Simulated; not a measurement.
## InP: clamped-ion strain scan

Level of theory: DFT LDA, scalar-relativistic, plane waves, PAW. Settings: plane waves to 420 eV, k-mesh 4×4×4 (Γ-centred), Gaussian smearing 0.05 eV. The mesh is coarse. No spin polarisation. Energies are free energies at this smearing, counted from the undisturbed cell; pressure is positive in compression.

The starting cell (as given, not relaxed at this level; it stands at -1.0 GPa):

```xyz
2
Lattice="0.0000 2.9305 2.9305 2.9305 0.0000 2.9305 2.9305 2.9305 0.0000" Properties=species:S:1:pos:R:3 pbc="T T T"
In    0.0000    0.0000    0.0000
P     4.3957    4.3957    4.3957
```

The cell is strained by ε times the Voigt pattern (0, 0, 0, 0, 1, 0) (xx, yy, zz, yz, xz, xy; engineering shear) with fractional coordinates fixed.

| ε | ΔE (meV/atom) | stress summed along the pattern (GPa, tension positive) | pressure (GPa) | gap on the mesh (eV) |
| --- | --- | --- | --- | --- |
| -0.0400 | 8.3 | -2.67 | -0.9 | 0.39 |
| -0.0200 | 2.1 | -1.33 | -1.0 | 0.43 |
| 0.0000 | 0.0 | 0.00 | -1.0 | 0.46 |
| 0.0050 | 0.1 | 0.33 | -1.0 | 0.45 |
| 0.0100 | 0.5 | ? | -1.0 | ? |
| 0.0150 | 1.2 | 1.00 | -1.0 | 0.44 |
| 0.0250 | 3.2 | 1.67 | -1.0 | 0.42 |
| 0.0300 | 4.7 | 2.00 | -0.9 | 0.41 |
| 0.0350 | 6.4 | 2.34 | ? | ? |

By symmetry 0.0400 repeats -0.0400, -0.0300 repeats 0.0300, 0.0200 repeats -0.0200, -0.0100 repeats 0.0100 in energy; the slope of the energy along the path changes sign there.

**Question.** Give the withheld values.

**Answer.** stress summed along the pattern (GPa, tension positive) at ε = 0.0100: 0.67; gap on the mesh (eV) at ε = 0.0100: 0.45; pressure (GPa) at ε = 0.0350: -0.9; gap on the mesh (eV) at ε = 0.0350: 0.40.

Cost: 9 runs of about 0.43 core-minutes in all, on Intel Xeon Processor @ 2.50GHz (Skylake/Cascade Lake) (shared hosts).